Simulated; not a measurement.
WN2: equation of state with LDA

WN2:

```
W N
1.0
     1.44500    0.83427    5.46667
    -1.44500    0.83427    5.46667
     0.00000   -1.66854    5.46667
W N
1 2
Cartesian
  0.0000 0.0000 0.0000
  0.0000 0.0000 13.4972
  0.0000 0.0000 2.9028
```

```
Program             : unnamed code
Task                : equation of state
Functional          : LDA
Potentials or basis : all-electron LAPW, scalar-relativistic
Basis error allowed : 0.002 eV/atom
k mesh              : 11 × 11 × 11
Occupations         : fermi-dirac, width 0.05 eV
Spin                : no spin polarisation
```

| Property | Result |
| --- | --- |
| Equilibrium volume | outside the volumes run |

Energy against volume, from the lowest point:
```
volume (Å³/atom)  energy (meV/atom)
          12.390               0.00
          12.653              38.29
          12.917              80.13
          13.180             125.17
          13.444             173.05
          13.708             223.42
          13.971             275.98
```

All runs of the series together: 4.7 min on 2 threads of Arm Neoverse V1, on a shared host.

The run has no spin-orbit coupling, so splittings on W are missing.
